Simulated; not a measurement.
# InGaP2: the gap against volume

InGaP2, R3m, a = 3.999 Å, c = 19.686 Å. The structure is a Materials Project entry; whether it is the stable form wasn't checked. The program: PBEsol, PAW, 420 eV, Γ-centred 12×12×12 mesh on 4 atoms, Gaussian smearing 0.02 eV; no spin polarisation. Shape and atoms are relaxed at each volume; x = ln(V/V0) with V0 = 22.720 Å³/atom. The gap is read at the mesh points alone.

```
      x gap y (eV)
-0.0619           ?
-0.0305       0.797
 0.0000       0.657
 0.0296       0.517
 0.0583       0.380
```

**Question.** Fit a straight line to the other rows, give the volume deformation potential of the gap and its pressure coefficient, and predict the missing gap. B0 = 73.2 GPa.

**Answer.** Means x = 0.01435, y = 0.58775; Σ(Δx)² = 0.004382, ΣΔxΔy = -0.02059; the slope is their ratio. y = 0.6552 − 4.699 x. The slope is the deformation potential a = dE_g/d ln V = -4.70 eV, and dE_g/dP = −a/B0 = 64.2 meV/GPa. At x = -0.0619 the fit asked for gives 0.946 eV. The run gave 0.936 eV, so the fit is 0.010 eV too high, 1.8 % of the span of the series, against an rms of 0.001 eV on the fitted rows. The row lies outside the fitted range. With a term in x² added, a fit to the same known rows predicts 0.939 eV, so most of the miss is curvature that the known rows already hold.

Semilocal functionals give gaps under the measured ones; changes of the gap mostly carry over better.

Wall-clock times with 4 atoms in the input, where recorded: PBEsol fixed-volume relaxation (4 runs), 2.5 to 2.8 min each; PBEsol cell relaxation, 2.8 min. They ran on one thread of Arm Neoverse V2. Launch command: `dft run input.yaml --threads 1 --pin off --max-ram 2560MiB --backend cpu --events-out ev --progress --plain --runs-dir out`. This isn't a like-for-like benchmark. The hosts were shared, so the times are rough. The program was a development build.
